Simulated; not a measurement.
**Ba₄LiB₃N₆: ¹³⁵Ba nuclear quadrupole resonance**

Cell: a computed structure from the Materials Project (it need not be an observed phase), taken as it stands.

Space group Im-3m (No. 229); a = 7.9380 Å.

```csv
site,Wyckoff,site symmetry,x,y,z
Ba,8c,.-3m,0.2500,0.2500,0.2500
Li,2a,m-3m,0.0000,0.0000,0.0000
B,6b,4/mm.m,0.5000,0.0000,0.0000
N,12e,4m.m,0.3290,0.0000,0.0000
```

One atom of each set is listed; the run and its k-mesh use a cell of 14 atoms with edges of 6.87, 6.87, 6.87 Å.

Level of theory: DFT, r2SCAN, plane waves and PAW, scalar-relativistic, 500 eV cutoff, Γ-centred 5×5×5 k-points, Fermi–Dirac smearing 0.02 eV.

¹³⁵Ba: I = 3/2, Q = 153.0 mb (year-2017 value). Static lattice, zero field.

Question: Predict the zero-field ¹³⁵Ba lines of each site.

Answer: For I = 3/2 there is one line, ν = (|C_Q|/2)(1 + η²/3)^½.

```
site  atoms  V_zz (10²¹ V/m²)  C_Q (MHz)     η  line frequencies (MHz)
  Ba      4            -10.54      -39.0  0.00                    19.5
```

Question: And for ¹³⁷Ba (I = 3/2, Q = 236.0 mb) on Ba?

Answer: C_Q scales with Q to -60.2 MHz, with lines at 30.1 MHz.

An axis of threefold or higher order runs through Ba, so V_zz lies along it and η is zero.

The largest force is 0.3 eV/Å, so the atoms aren't at the calculated equilibrium and relaxing them would move these values. Without spin–orbit coupling (the program notes it for Ba) the gradients can shift by some per cent, and by up to a factor of two, as the program warns.

Time and hardware: the run behind this (14 atoms in its input) took 34 s (wall time) on one thread of Arm Neoverse V1. The command was `dft run input.yaml --threads 1 --pin off --max-ram 2560MiB --backend cpu --events-out ev --progress --plain --runs-dir out`. The host was shared, so the time is rough. The program was a development build.
